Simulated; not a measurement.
# GdNi: the effect of starting spin order

Crystal: GdNi.

```
CELL_PARAMETERS angstrom
1.88900 -5.18250 0.00000
1.88900 5.18250 0.00000
0.00000 0.00000 4.22100
ATOMIC_POSITIONS crystal
Gd 0.14000 0.86000 0.75000
Gd 0.86000 0.14000 0.25000
Ni 0.42800 0.57200 0.75000
Ni 0.57200 0.42800 0.25000
```

Alike in all runs:

| Property | Result |
| --- | --- |
| Program | unnamed code |
| Task | single point |
| Functional | PBE |
| Potentials or basis | built-in PAW |
| Cutoff | 420 eV (not typed: the program's choice for these potentials) |
| k mesh | 8 × 8 × 6 |
| Occupations | fermi-dirac, width 0.05 eV |

```tsv
starting spin order	spin	starting moments	energy over the lowest run (meV/atom)	largest force (eV/Å)	final net moment (μB)	final largest site moment (μB)
spin off	no spin polarisation	-	?	?	?	?
fm	collinear spin, ferromagnetic start	[7.0, 7.0, 1.0, 1.0] μB	0.0	0.12	14.44	7.00
afm	collinear spin, antiferromagnetic start	[7.0, -7.0, 1.0, -1.0] μB	2.0	0.14	0.00	6.96
ferri	collinear spin, ferrimagnetic start	[7.0, -3.5, 1.0, -0.5] μB	2.0	0.14	0.00	6.96
random	collinear spin, random start	[-7.25, 3.97, -0.44, 0.18] μB	2.0	0.14	0.00	6.96
```

What does the run with starting spin order spin off give?

Energy over the lowest run 3819.8 meV/atom; largest force 0.11 eV/Å; final net moment 0.00 μB; final largest site moment 0.00 μB.

Run times: 5 timed runs behind this (PBE single point; inputs of 4 atoms) took 38 to 91 s of wall time each (median 72 s), on 2 threads of Arm Neoverse V2. Launch command: `dft run input.yaml --threads 2 --pin off --max-ram 5632MiB --backend cpu --events-out ev --progress --plain --runs-dir out`. The hosts were shared, so the times are rough. The program was a development build.
